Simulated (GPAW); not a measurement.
## BAs: relaxation of cell and atoms with PBEsol

BAs:

```xyz
2
Lattice="0.0000 2.3885 2.3885 2.3885 0.0000 2.3885 2.3885 2.3885 0.0000" Properties=species:S:1:pos:R:3 pbc="T T T"
As    3.5827    3.5827    3.5827
B     0.0000    0.0000    0.0000
```

```
Program             : GPAW 26.7.0
Task                : relaxation of cell and atoms
Functional          : PBEsol
Potentials or basis : PAW data sets generated in the run's folder for this functional
Cutoff              : 800 eV
Basis               : pw
k mesh              : 10 × 10 × 10
Occupations         : fermi-dirac, width 0.05 eV
Spin                : no spin polarisation
Target pressure     : 20 GPa
Maxiter             : 150
Optimizer           : BFGS
Fmax                : 0.02 eV/Å
Max steps           : 60
Target pressure     : 20 GPa
Convergence         : density=1e-05 forces=0.0001
```

| Item | Value |
| --- | --- |
| Relaxed volume | 12.16 Å³/atom |
| Relaxed cell | a = 3.252 Å, b = 3.252 Å, c = 3.252 Å, α = 60.00°, β = 60.00°, γ = 60.00° |
| Space group after relaxing (to 0.05 Å) | F-43m (No. 216) |
| Energy change on relaxing (the enthalpy is what falls) | +82.3 meV/atom |
| Ionic steps | 4 |
| Pressure after relaxing | 19.9 GPa |
| Band gap on the k mesh | 0.97 eV, indirect (least direct gap 3.42 eV) |

The path:
| step | energy change (eV) | largest force (eV/Å) | pressure (GPa) | volume (Å³) |
| --- | --- | --- | --- | --- |
| 1 | 0.0000 | 0.0000 | -0.28 | 27.25 |
| 2 | 0.0158 | 0.0000 | 5.33 | 26.26 |
| 3 | 0.1911 | 0.0000 | 21.74 | 24.12 |
| 4 | 0.1646 | 0.0000 | 19.89 | 24.32 |

Final structure:
```cif
data_structure
_symmetry_space_group_name_H-M 'P 1'
_symmetry_Int_Tables_number 1
_cell_length_a 3.2522
_cell_length_b 3.2522
_cell_length_c 3.2522
_cell_angle_alpha 60.000
_cell_angle_beta 60.000
_cell_angle_gamma 60.000
_cell_volume 24.32
loop_
_atom_site_label
_atom_site_type_symbol
_atom_site_fract_x
_atom_site_fract_y
_atom_site_fract_z
_atom_site_occupancy
As1 As 0.75000 0.75000 0.75000 1
B1 B 0.00000 0.00000 0.00000 1
```

Levels at points of the mesh, in eV from the valence-band top:
| k point | band 1 | band 2 | band 3 | band 4 | band 5 | band 6 | band 7 |
| --- | --- | --- | --- | --- | --- | --- | --- |
| (0.00, 0.00, 0.00) | -16.52 | 0.00 | 0.00 | 0.00 | 3.42 | 3.42 | 3.42 |
| (0.50, 0.50, 0.00) | -11.71 | -9.19 | -4.59 | -4.59 | 1.19 | 1.21 | 12.52 |
| (0.50, 0.50, 0.50) | -13.20 | -9.71 | -2.02 | -2.02 | 3.38 | 4.87 | 4.87 |

Run time: 120 s on 1 thread of Intel(R) Xeon(R) Processor @ 2.50GHz (Skylake/Cascade Lake) (shared host), peak memory 0.2 GiB.

Caveat: the real-space grid changes only in steps as the cell moves. A k mesh can miss the band edges.
